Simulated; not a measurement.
## A series in volume scale on Ag

All results are calculated. Periodic Kohn-Sham DFT of a crystal at fixed atoms, scaled to volume_scale times the given cell; pressure positive in compression, energy less spherical unpolarised free atoms, largest_vzz the field gradient of largest size among the nuclei.

The cell before it is scaled or strained (space group P6_3/mmc, No. 194):
```
Ag
1.0
      2.8862     0.0000     0.0000
     -1.4431     2.4995     0.0000
      0.0000     0.0000    10.0000
Ag
4
Direct
  0.33333 0.66667 0.25000
  0.66667 0.33333 0.75000
  0.00000 0.00000 0.00000
  0.00000 0.00000 0.50000
```

Settings of every row: method frozen-core PAW; functional PBE; relativity scalar; k mesh 14x14x4; filling fermi-dirac; smearing width 0.08 eV; wave cutoff 420 eV; paw set soft_2.

Atom start moment: 0 on all atoms.

Limits: field gradient without spin-orbit coupling on heavy atoms; no gap: field gradients move with the k mesh.

| row | volume scale | V (Å³/atom) | pressure (GPa) | largest V_zz (1e21 V/m^2) |
| --- | --- | --- | --- | --- |
| 1 | 0.94 | 16.953 | 6.076 | 0.777 |
| 2 | 0.96 | 17.314 | 3.632 | 0.683 |
| 3 | 0.98 | 17.674 | ? | ? |
| 4 | 0.99 | 17.855 | 0.528 | 0.565 |
| 5 | 1 | 18.035 | -0.375 | 0.533 |
| 6 | 1.01 | 18.215 | -1.219 | 0.504 |
| 7 | 1.02 | 18.396 | -2.008 | 0.479 |
| 8 | 1.04 | 18.757 | -3.432 | 0.441 |
| 9 | 1.06 | 19.117 | -4.673 | 0.417 |

Question: what pressure and largest V_zz should row 3 give?

Worked fit of pressure. Take u = (V_r/V)^(2/3) − 1 with V_r = 18.125 Å³ an atom, which is twice the finite (Eulerian) strain; such expansions in the strain, on which the Birch-Murnaghan equation of state is built, carry the rest volume and the bulk modulus. The shown rows have u = 0.04557, 0.03099, 0.01006, 0.00332, -0.0033, -0.00985, -0.02259, -0.0349. Least squares give pressure = −0.8025 + 127.227 × u + 491.03 × u² + 650 × u³ GPa; a parabola predicts inner rows, each left out in turn, worse (root mean square 0.01 against 0.0018 GPa). The rows lie off it by 0.000, 0.001, 0.000, 0.000, -0.002, 0.001, 0.001, -0.001. The pressure vanishes at u = 0.0062, or V = 17.96 Å³ an atom, and there the bulk modulus at fixed shape and fractions is B = −V dP/dV = (2/3)(1 + u) dP/du = 89.4 GPa. Letting shape and atoms relax would as a rule lower it, by much in layered, chain or molecular crystals. The withheld row has u = 0.01694, so the fit gives −0.8025 + 127.227 × (0.01694) + 491.03 × (0.01694)² + 650 × (0.01694)³ = 1.497 GPa.

The calculation gave 1.494 GPa. The fit lies 0.003 GPa (0.028 % of the column's range) above it; its largest miss of a shown row is 0.002 GPa.

Worked fit of largest V_zz. Take t = volume scale − 1. The shown rows have t = -0.06, -0.04, -0.01, 0, 0.01, 0.02, 0.04, 0.06. Least squares give largest V_zz = 0.5328 − 3.01 × t + 17.89 × t² 1e21 V/m^2; a straight line predicts inner rows, each left out in turn, worse (root mean square 0.021 against 0.00085 1e21 V/m^2). The rows lie off it by -0.001, 0.001, 0.000, 0.000, 0.000, -0.001, 0.000, 0.000. The withheld row has t = -0.02, so the fit gives 0.5328 − 3.01 × (-0.02) + 17.89 × (-0.02)² = 0.600 1e21 V/m^2.

The calculation gave 0.602 1e21 V/m^2. The fit lies 0.002 1e21 V/m^2 (0.56 % of the column's range) below it; its largest miss of a shown row is 0.001 1e21 V/m^2.

Cost: 9 timed runs behind this (inputs of 4 atoms) took 6.4 to 29 s of wall time each (median 15 s), on one thread of various AMD EPYC and Intel Xeon processors. Launch command: `dft run input.yaml --threads 1 --pin off --max-ram 4096MiB --backend cpu --events-out ev --progress --plain --runs-dir out`. The hosts were shared, so the times are rough. The program was a development build.
